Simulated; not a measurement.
# CaF2 (Fluorite) (Fm-3m): settings compared

One crystal, CaF2 (Fluorite), is run at these levels: LDA, PBE, PBE0; tasks: elastic constants, Born charges and dielectric tensor, phonons, band structure.

Everything below comes from runs of the program. Logs are shortened: lines on timing, memory, paths and dates and some standing lists are left out, and cuts for length are marked.

## 1. The crystal as given

The structure is cubic, space group Fm-3m (No. 225). The conventional cell has a = 5.462 Å, b = 5.462 Å, c = 5.462 Å, α = 90.00°, β = 90.00°, γ = 90.00°. Ca (site symmetry m-3m) is surrounded by 8 F at 2.37 Å. F (site symmetry -43m) has 4 Ca at 2.37 Å as nearest neighbours.

## 2. Elastic constants, LDA

Contents of input.yaml:

```yaml
crystal:
  lattice:
    - [0.0, 2.731, 2.731]
    - [2.731, 0.0, 2.731]
    - [2.731, 2.731, 0.0]
  atoms:
    - { symbol: Ca, position: [0.0, 0.0, 0.0] }
    - { symbol: F, position: [0.75, 0.75, 0.75] }
    - { symbol: F, position: [0.25, 0.25, 0.25] }
hamiltonian:
  xc: lda
  pseudopotentials: { kind: paw }
kpoints:
  mp_grid: { grid: [6, 6, 6] }
scf:
  occupations: { method: fixed }
output:
  forces: true
  stress: true
elastic:
  mode: relaxed_ion
  stencil: two_point
```

Potentials or basis: built-in PAW.

On the command line:

```
dft run input.yaml --threads 2 --pin off --max-ram 5632MiB --backend cpu --events-out ev --progress --plain --runs-dir out
```

What it wrote:

```text
Warning: RAYON_NUM_THREADS=2 ignored (pool sized by the plan → 2); use --threads N
Engine: dft, aarch64-unknown-linux-gnu
Pseudopotentials: kind: paw
Pseudopotential: Ca, paw, valence charge 10, recommended cutoff 420 eV (normal), Ca.paw
Pseudopotential: F, paw, valence charge 7, recommended cutoff 420 eV (normal), F.paw
Functional definition: SPW92
  exchange = slater_x
  correlation = pw_c
Crystal: 3 atoms, lattice volume = 40.738 Å³
Basis set: ecut = 420 eV, 821 PW (Γ)
Bands: 16, of which v1, the nominal top of the filled ones, is band 12 counted from 1 (11 counted from 0)
Symmetry: 48 space group operations
Space group: Fm-3m (ITA 225), of the structure as read, at distance tolerance 3.4e-5 Å
k-points: 16 of 216
Non-local potential: Ca, projectors of the file, l = 0: 3, l = 1: 2, l = 2: 2
Non-local potential: F, projectors of the file, l = 0: 2, l = 1: 2, l = 2: 1
PAW form: soft (Blöchl's): semilocal exchange-correlation on the pseudo side does not see the compensation charge
PAW frozen core: Ca, regenerated for the run's functional, and the local potential with it (the file was generated under x = pbe(κ = 0.804, μ = 0.2195149727645171), c = pbe(β = 0.06672455060314922))
PAW frozen core: F, regenerated for the run's functional, and the local potential with it (the file was generated under x = pbe(κ = 0.804, μ = 0.2195149727645171), c = pbe(β = 0.06672455060314922))
PAW one-centre angular grid: Ca, 110 points (default); XC on 64 Gauss nodes
PAW one-centre angular grid: F, 110 points (default); XC on 64 Gauss nodes
Initial density: superposition of atomic densities (neutral atoms: chi_scale 0, normalization atom), corrected by the library's trained network
Initial wavefunctions: pseudopotential atomic-orbital guess
Functional: x = slater, c = lda
SCF iter   1: F=—  HF=-3366.626168 eV  |F-HF|=—  |Δ(HF+E_count)|=         —  Δρ=1.95e-2  dr2=1.12e-1  ethr=1.77e-3  ⟨swp⟩=4.2  Hψ=1266  notcnv=0  defer=13
preconditioner: auto → none  [insulator: Δε(μ)=6.639 eV  Ē_g=17.980 eV  n_scr=14 (ndim 8)  ℏωp=27.3 eV  f_vac=0.118  ε∞_Penn≈3.3]
SCF iter   2: F=—  HF=-3366.599761 eV  |F-HF|=—  |Δ(HF+E_count)|=   2.64e-2  Δρ=1.10e-2  dr2=2.40e-2  ethr=4.67e-4  ⟨swp⟩=2.0  Hψ=579  notcnv=0  defer=27
SCF iter   3: F=—  HF=-3366.592187 eV  |F-HF|=—  |Δ(HF+E_count)|=   7.57e-3  Δρ=1.97e-3  dr2=7.83e-4  ethr=9.99e-5  ⟨swp⟩=2.0  Hψ=399  notcnv=0  defer=29
SCF iter   4: F=—  HF=-3366.591937 eV  |F-HF|=—  |Δ(HF+E_count)|=   2.50e-4  Δρ=4.32e-4  dr2=2.06e-5  ethr=3.26e-6  ⟨swp⟩=3.1  Hψ=462  notcnv=0  defer=29
SCF iter   5: F=—  HF=-3366.591930 eV  |F-HF|=—  |Δ(HF+E_count)|=   7.53e-6  Δρ=3.05e-5  dr2=1.36e-7  ethr=8.60e-8  ⟨swp⟩=2.4  Hψ=401  notcnv=0  defer=15
SCF iter   6: F=—  HF=-3366.591931 eV  |F-HF|=—  |Δ(HF+E_count)|=   1.25e-6  Δρ=3.31e-6  dr2=3.29e-9  ethr=5.65e-10  ⟨swp⟩=2.0  Hψ=418  notcnv=0  defer=1
SCF iter   7: F=—  HF=-3366.591931 eV  |F-HF|=—  |Δ(HF+E_count)|=  7.99e-10  Δρ=2.31e-7  dr2=1.26e-11  ethr=1.37e-11  ⟨swp⟩=2.0  Hψ=351  notcnv=0  defer=1
SCF iter   8: F=-3366.591931 eV  HF=-3366.591931 eV  |F-HF|=0.00e0  |Δ(HF+E_count)|=  4.55e-13  Δρ=1.99e-8  dr2=5.66e-14  ethr=1.00e-12  ⟨swp⟩=4.9  Hψ=1551  notcnv=0
SCF 1 converged in 8 iterations: F = -3366.591931 eV  dr2 = 5.66e-14
Crystal: 3 atoms, lattice volume = 40.656 Å³
Basis set: ecut = 420 eV, 813 PW (Γ)
Symmetry: 16 space group operations
k-points: 30 of 216
Initial density: handed on by an earlier stage of this run
Initial wavefunctions: those handed on with the density
iter 1 solved again at ethr=7.12e-8 eV; its pass at ethr=3.10e-3 eV (dr2=1.71e-5 eV) is discarded
SCF iter   1: F=—  HF=-3366.595216 eV  |F-HF|=—  |Δ(HF+E_count)|=         —  Δρ=1.91e-4  dr2=1.76e-5  ethr=7.12e-8  ⟨swp⟩=2.0  Hψ=2565  notcnv=0  defer=57
preconditioner: auto → none  [insulator: Δε(μ)=6.926 eV  Ē_g=18.164 eV  n_scr=14 (ndim 8)  ℏωp=27.3 eV  f_vac=0.103  ε∞_Penn≈3.3]
SCF iter   2: F=—  HF=-3366.595211 eV  |F-HF|=—  |Δ(HF+E_count)|=   5.51e-6  Δρ=1.38e-4  dr2=3.81e-6  ethr=7.12e-8  ⟨swp⟩=2.0  Hψ=786  notcnv=0  defer=27
SCF iter   3: F=—  HF=-3366.595212 eV  |F-HF|=—  |Δ(HF+E_count)|=   1.13e-6  Δρ=4.92e-5  dr2=7.46e-7  ethr=1.59e-8  ⟨swp⟩=2.0  Hψ=808  notcnv=0  defer=5
SCF iter   4: F=—  HF=-3366.595209 eV  |F-HF|=—  |Δ(HF+E_count)|=   2.77e-6  Δρ=1.08e-5  dr2=2.21e-8  ethr=3.11e-9  ⟨swp⟩=2.0  Hψ=646  notcnv=0  defer=1
SCF iter   5: F=—  HF=-3366.595209 eV  |F-HF|=—  |Δ(HF+E_count)|=   3.94e-9  Δρ=1.52e-6  dr2=3.45e-10  ethr=9.20e-11  ⟨swp⟩=2.2  Hψ=692  notcnv=0  defer=1
SCF iter   6: F=—  HF=-3366.595209 eV  |F-HF|=—  |Δ(HF+E_count)|=  1.10e-10  Δρ=1.47e-7  dr2=4.00e-12  ethr=1.44e-12  ⟨swp⟩=2.2  Hψ=769  notcnv=0  defer=1
SCF iter   7: F=-3366.595209 eV  HF=-3366.595209 eV  |F-HF|=4.55e-13  |Δ(HF+E_count)|=  2.73e-12  Δρ=1.66e-8  dr2=4.73e-14  ethr=1.00e-12  ⟨swp⟩=3.4  Hψ=1937  notcnv=0
SCF 2 converged in 7 iterations: F = -3366.595209 eV  dr2 = 4.73e-14
Crystal: 3 atoms, lattice volume = 40.819 Å³
iter 1 solved again at ethr=1.23e-11 eV; its pass at ethr=3.10e-3 eV (dr2=2.96e-9 eV) is discarded
SCF iter   1: F=—  HF=-3366.588498 eV  |F-HF|=—  |Δ(HF+E_count)|=         —  Δρ=1.37e-5  dr2=3.23e-9  ethr=1.23e-11  ⟨swp⟩=3.1  Hψ=2637  notcnv=0  defer=30
[... 11 lines left out ...]
preconditioner: auto → none  [insulator: Δε(μ)=6.925 eV  Ē_g=18.157 eV  n_scr=14 (ndim 8)  ℏωp=27.3 eV  f_vac=0.106  ε∞_Penn≈3.3]
SCF iter   2: F=—  HF=-3366.592005 eV  |F-HF|=—  |Δ(HF+E_count)|=   2.34e-4  Δρ=7.09e-4  dr2=9.22e-5  ethr=2.34e-6  ⟨swp⟩=1.6  Hψ=996  notcnv=0  defer=51
SCF iter   3: F=—  HF=-3366.591961 eV  |F-HF|=—  |Δ(HF+E_count)|=   4.38e-5  Δρ=3.56e-5  dr2=2.15e-7  ethr=3.84e-7  ⟨swp⟩=2.6  Hψ=1245  notcnv=0  defer=9
SCF iter   4: F=—  HF=-3366.591960 eV  |F-HF|=—  |Δ(HF+E_count)|=   5.56e-7  Δρ=7.11e-6  dr2=5.51e-9  ethr=8.96e-10  ⟨swp⟩=2.3  Hψ=1234  notcnv=0  defer=2
SCF iter   5: F=—  HF=-3366.591960 eV  |F-HF|=—  |Δ(HF+E_count)|=   1.75e-9  Δρ=4.05e-6  dr2=4.04e-9  ethr=2.30e-11  ⟨swp⟩=2.0  Hψ=1256  notcnv=0  defer=2
SCF iter   6: F=—  HF=-3366.591960 eV  |F-HF|=—  |Δ(HF+E_count)|=   1.17e-9  Δρ=8.55e-7  dr2=8.08e-11  ethr=1.68e-11  ⟨swp⟩=2.0  Hψ=1074  notcnv=0  defer=2
SCF iter   7: F=—  HF=-3366.591960 eV  |F-HF|=—  |Δ(HF+E_count)|=  5.91e-12  Δρ=6.67e-8  dr2=6.32e-13  ethr=3.37e-13 (applied; sched 1.00e-12)  ⟨swp⟩=2.0  Hψ=1076  notcnv=0  defer=2
SCF iter   8: F=-3366.591960 eV  HF=-3366.591960 eV  |F-HF|=9.09e-13  |Δ(HF+E_count)|=    0.00e0  Δρ=6.94e-9  dr2=5.26e-15  ethr=1.00e-12  ⟨swp⟩=4.0  Hψ=2530  notcnv=0
SCF 4 converged in 8 iterations: F = -3366.591960 eV  dr2 = 5.26e-15
relax step   1: F+E_penalty+E_count = -3366.59196042 eV  Δ(F+E_penalty+E_count) = +0.000e0 eV  max|allowed force component| = 3.221e-3 eV/Å  Δτ_max = 0.0000 Å  (8 SCF iters, accepted)
iter 1 solved again at ethr=1.36e-9 eV; its pass at ethr=3.10e-3 eV (dr2=3.25e-7 eV) is discarded
SCF iter   1: F=—  HF=-3366.591962 eV  |F-HF|=—  |Δ(HF+E_count)|=         —  Δρ=5.09e-5  dr2=3.47e-7  ethr=1.36e-9  ⟨swp⟩=2.0  Hψ=3375  notcnv=0  defer=3
preconditioner: auto → none  [insulator: Δε(μ)=6.925 eV  Ē_g=18.157 eV  n_scr=14 (ndim 8)  ℏωp=27.3 eV  f_vac=0.105  ε∞_Penn≈3.3]
SCF iter   2: F=—  HF=-3366.591962 eV  |F-HF|=—  |Δ(HF+E_count)|=   1.07e-7  Δρ=2.15e-5  dr2=4.55e-8  ethr=1.36e-9  ⟨swp⟩=2.6  Hψ=1168  notcnv=0  defer=3
SCF iter   3: F=—  HF=-3366.591962 eV  |F-HF|=—  |Δ(HF+E_count)|=   6.05e-9  Δρ=4.26e-6  dr2=9.19e-10  ethr=1.90e-10  ⟨swp⟩=2.6  Hψ=1200  notcnv=0  defer=3
[... 25 lines left out ...]
SCF 8 converged in 8 iterations: F = -3366.591960 eV  dr2 = 4.43e-15
relax step   1: F+E_penalty+E_count = -3366.59196044 eV  Δ(F+E_penalty+E_count) = +0.000e0 eV  max|allowed force component| = 3.224e-3 eV/Å  Δτ_max = 0.0000 Å  (8 SCF iters, accepted)
iter 1 solved again at ethr=2.17e-9 eV; its pass at ethr=3.10e-3 eV (dr2=5.20e-7 eV) is discarded
SCF iter   1: F=—  HF=-3366.591962 eV  |F-HF|=—  |Δ(HF+E_count)|=         —  Δρ=6.44e-5  dr2=5.55e-7  ethr=2.17e-9  ⟨swp⟩=1.9  Hψ=3373  notcnv=0  defer=3
SCF iter   2: F=—  HF=-3366.591962 eV  |F-HF|=—  |Δ(HF+E_count)|=   1.72e-7  Δρ=2.72e-5  dr2=7.28e-8  ethr=2.17e-9  ⟨swp⟩=2.6  Hψ=1157  notcnv=0  defer=3
SCF iter   3: F=—  HF=-3366.591962 eV  |F-HF|=—  |Δ(HF+E_count)|=   9.66e-9  Δρ=5.39e-6  dr2=1.47e-9  ethr=3.03e-10  ⟨swp⟩=2.6  Hψ=1193  notcnv=0  defer=3
SCF iter   4: F=—  HF=-3366.591962 eV  |F-HF|=—  |Δ(HF+E_count)|=  3.89e-10  Δρ=3.63e-7  dr2=1.74e-11  ethr=6.14e-12  ⟨swp⟩=1.0  Hψ=736  notcnv=0  defer=3
SCF iter   5: F=—  HF=-3366.591962 eV  |F-HF|=—  |Δ(HF+E_count)|=  5.00e-12  Δρ=3.22e-7  dr2=2.60e-11  ethr=7.24e-14 (applied; sched 1.00e-12)  ⟨swp⟩=2.0  Hψ=1242  notcnv=0  defer=3
SCF iter   6: F=-3366.591962 eV  HF=-3366.591962 eV  |F-HF|=0.00e0  |Δ(HF+E_count)|=  8.19e-12  Δρ=8.09e-9  dr2=1.28e-14  ethr=1.00e-12  ⟨swp⟩=3.7  Hψ=3023  notcnv=0
SCF 9 converged in 6 iterations: F = -3366.591962 eV  dr2 = 1.28e-14
relax step   2: F+E_penalty+E_count = -3366.59196211 eV  Δ(F+E_penalty+E_count) = -1.666e-6 eV  max|allowed force component| = 4.553e-8 eV/Å  Δτ_max = 0.0005 Å  (6 SCF iters, accepted)
iter 1 solved again at ethr=1.00e-12 eV; its pass at ethr=3.10e-3 eV (dr2=1.18e-14 eV) is discarded
SCF iter   1: F=—  HF=-3366.591962 eV  |F-HF|=—  |Δ(HF+E_count)|=         —  Δρ=8.06e-9  dr2=1.27e-14  ethr=1.00e-12  ⟨swp⟩=1.0  Hψ=3278  notcnv=0  defer=1
SCF iter   2: F=-3366.591962 eV  HF=-3366.591962 eV  |F-HF|=0.00e0  |Δ(HF+E_count)|=  4.55e-13  Δρ=3.82e-9  dr2=2.71e-15  ethr=1.00e-12  ⟨swp⟩=4.1  Hψ=2534  notcnv=0
SCF 10 converged in 2 iterations: F = -3366.591962 eV  dr2 = 2.71e-15
SCF converged after 8 iterations
Free energy (F): -3366.591931 eV
Harris-Foulkes:  -3366.591931 eV  (|F-HF|=0.00e0)
Internal energy: -3366.591931 eV  (E = F + TS)
E sigma→0 (E₀):  -3366.591931 eV
Fermi energy:    2.890582 eV
--- Per-component energies (eV) ---
  E_band       = -193.089990
  E_kinetic    = 688.885901
  E_local      = -1787.312525  (includes V_loc(G=0)·N_el)
  E_nonlocal   = 218.035083
  E_hartree    = 630.498153
  E_xc         = -292.599893
  E_vxc        = -373.773590  (∫ρ·V_xc dr)
  E_paw        = -1191.221979  (= ΣΔE_a)
  E_vpaw       = -199.925185  (= ΣTr[D̂ρ^β])
  E_aug_tail   = 0.004021  (compensation charges beyond the density's cutoff)
  E_ewald      = -1633.390363
  E_core_change = 0.509669  (= ΣΔE_core)
  E_smearing   = -0.000000  (= −TS)
  E_closure    = -0.000000  (closes the sum)
  Σ components = -3366.591931   (vs F -3366.591931, Δ=0.00e0)
--- Forces (eV/Å), atoms counted from 1 ---
  atom   1  Ca    -0.00000000     0.00000000    -0.00000000
  atom   2  F      0.00000000     0.00000000    -0.00000000
  atom   3  F     -0.00000000     0.00000000     0.00000000
  max |Σ_I F_I| component: 4.63e-18 eV/Å
--- Stress (GPa, compression-positive) ---
       -6.452434       0.000000       0.000000
       -0.000000      -6.452434       0.000000
        0.000000       0.000000      -6.452434
  P = ⅓ Tr σ = -6.4524 GPa (-64.524 kbar)
--- Band table (eV; the first three rows and the last of 16) ---
  k-point 0: bands = ["-32.6262", "-16.6533", "-15.8381", "-13.8132", "-13.8132", "-13.8132", "0.7287", "0.7287", "0.7287", "2.6315", "2.6315", "2.6315", "9.8157", "11.9369", "11.9369", "14.0858"]
  k-point 1: bands = ["-32.6172", "-16.7277", "-15.9159", "-13.8245", "-13.8245", "-13.6808", "0.8544", "0.8544", "0.9525", "2.3168", "2.5039", "2.5039", "10.4972", "11.9930", "11.9930", "13.8407"]
  k-point 2: bands = ["-32.5990", "-16.8103", "-16.1408", "-13.8471", "-13.8471", "-13.4043", "1.1440", "1.1440", "1.3811", "1.8091", "2.2217", "2.2217", "11.7575", "12.1036", "12.1036", "13.5616"]
  k-point 15: bands = ["-32.5778", "-16.8548", "-16.4328", "-13.9280", "-13.6580", "-13.2482", "0.3585", "0.9243", "1.5100", "2.1624", "2.5776", "2.8277", "11.0086", "12.5046", "12.6530", "13.0878"]
--- Elastic constants: 2 strain directions × 2 members + reference (group order 48) ---
  dense FFT box of the reference and of every strained cell: 27×27×27
  strains applied: 11, 23; error gains: componentwise 1.00 (the most a stress slope's error grows in a printed constant), spectral 1.73 (1 for all six strains in a standard setting)
  C = ∂σ_k/∂η_j (tension-positive GPa; Voigt order 11 22 33 23 13 12):
       148.877     31.697     31.697     -0.000     -0.000      0.000
        31.697    148.877     31.697      0.000     -0.000      0.000
        31.697     31.697    148.877      0.000      0.000      0.000
         0.000      0.000     -0.000     30.206      0.000     -0.000
        -0.000      0.000     -0.000     -0.000     30.206      0.000
         0.000     -0.000      0.000     -0.000     -0.000     30.206
  reference stress σ⁰ (GPa):      6.452      6.452      6.452     -0.000     -0.000     -0.000
  C* (energy form; C + prestress term) asymmetry max|C*_kj − C*_jk| = 7.105e-15 GPa — a small one proves nothing (zero by symmetry where the batch's group is 432, −43m or m−3m); a large one is finite-difference/SCF noise where every solve meets its electron count
  moduli (Voigt/Reuss/Hill, GPa): K = 70.76/70.76/70.76   G = 41.56/37.47/39.51   E = 99.94   ν = 0.265
  mechanically stable: yes (min eigenvalue of sym C = 30.21 GPa)
  strain η (Voigt 11):  stress-route row diagonal C_11 = 148.88 GPa, energy-path curvature d²(F+E_count+ΔE)/dδ²/Ω₀ = 152.74 GPa
         δ    σ_11 (GPa)             F (eV)   n_scf  n_hpsi   n_pw
    -2.000e-3       6.1529       -3366.5952091       7    8623    813   relax 0 steps, max|allowed force component| 2.78e-17 eV/Å
     2.000e-3       6.7484       -3366.5884978       5    6524    821   relax 0 steps, max|allowed force component| 2.78e-17 eV/Å
  strain η (Voigt 23):  stress-route row diagonal C_44 = 30.21 GPa, energy-path curvature d²(F+E_count+ΔE)/dδ²/Ω₀ = 31.36 GPa
         δ    σ_23 (GPa)             F (eV)   n_scf  n_hpsi   n_pw
    -2.000e-3      -0.0604       -3366.5919621       2    6465    821   relax 3 steps, max|allowed force component| 9.53e-9 eV/Å
     2.000e-3       0.0604       -3366.5919621       2    6454    821   relax 2 steps, max|allowed force component| 4.55e-8 eV/Å
```

Run time: 5.7 s. Hardware: 2 threads of Arm Neoverse V1, shared host; peak memory 0.31 GiB.

Results:

| Quantity | Value |
| --- | --- |
| Free energy | -3366.5919 eV |
| Pressure | -6.5 GPa |
| Band gap on the k mesh | 6.93 eV, indirect (least direct gap 7.18 eV) |
| Elastic constants C11, C12, C44 | 149, 32, 30 GPa |
| Voigt bulk modulus | 71 GPa |

Levels at points of the mesh, in eV from the valence-band top:
| k point | band 10 | band 11 | band 12 | band 13 | band 14 | band 15 |
| --- | --- | --- | --- | --- | --- | --- |
| (0.00, 0.00, 0.00) | -0.26 | -0.26 | -0.26 | 6.93 | 9.05 | 9.05 |
| (0.00, 0.00, -0.50) | -1.27 | -0.85 | -0.85 | 9.27 | 9.27 | 9.66 |
| (0.00, -0.50, -0.50) | -0.37 | -0.37 | 0.00 | 7.88 | 9.44 | 10.02 |

Elastic tensor in Voigt notation (GPa, in the Cartesian axes of the cell as first typed):
```
149  32  32   0   0   0
 32 149  32   0   0   0
 32  32 149   0   0   0
  0   0   0  30   0   0
  0   0   0   0  30   0
  0   0   0   0   0  30
```

Caveat: the cell is more than 3 GPa from zero pressure, which shifts response properties; the pressure holds a Pulay correction of +0.8 GPa for the finite cutoff; the PAW data sets come from PBE, with cores solved anew for the run's functional, which leaves a small shift of forces and pressure. A k mesh can miss the band edges.

(Continued in part 2 of 3.)
